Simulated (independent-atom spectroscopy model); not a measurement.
## Si₂NiP₃: ion backscattering

Material: Si₂NiP₃, density 3.365 g/cm³ (from a DFT-relaxed cell). Simulated ion backscattering from a thin film (Rutherford cross sections with L'Ecuyer screening, mean atomic weights, no energy loss or resonances); ideal resolution, and atoms about as light as the ion give no peak.

Input settings:

```yaml
task: "rbs"
elements: ["Si", "Ni", "P"]
counts: [2, 1, 3]
density: 3.365   # g/cm^3
ion: "He"
ion_energy: 2.0   # MeV
scattering_angle: 170   # deg
```

Conditions: 2 MeV ⁴He ions, scattering angle 170°.

| energy (keV) | assignment | relative intensity | kinematic factor | cross section (b/sr) |
| --- | --- | --- | --- | --- |
| 1131 | Si | 48.6 | 0.5657 | 0.247 |
| 1194 | P | 84.3 | 0.5970 | 0.286 |
| 1525 | Ni | 100.0 | 0.7625 | 1.02 |

Q: How do the shares of the listed intensity compare with the atomic fractions?

A: Ni: 42.9 % of the intensity, 16.7 % of the atoms; P: 36.2 % of the intensity, 50.0 % of the atoms; Si: 20.9 % of the intensity, 33.3 % of the atoms. The Rutherford cross section grows roughly as Z².
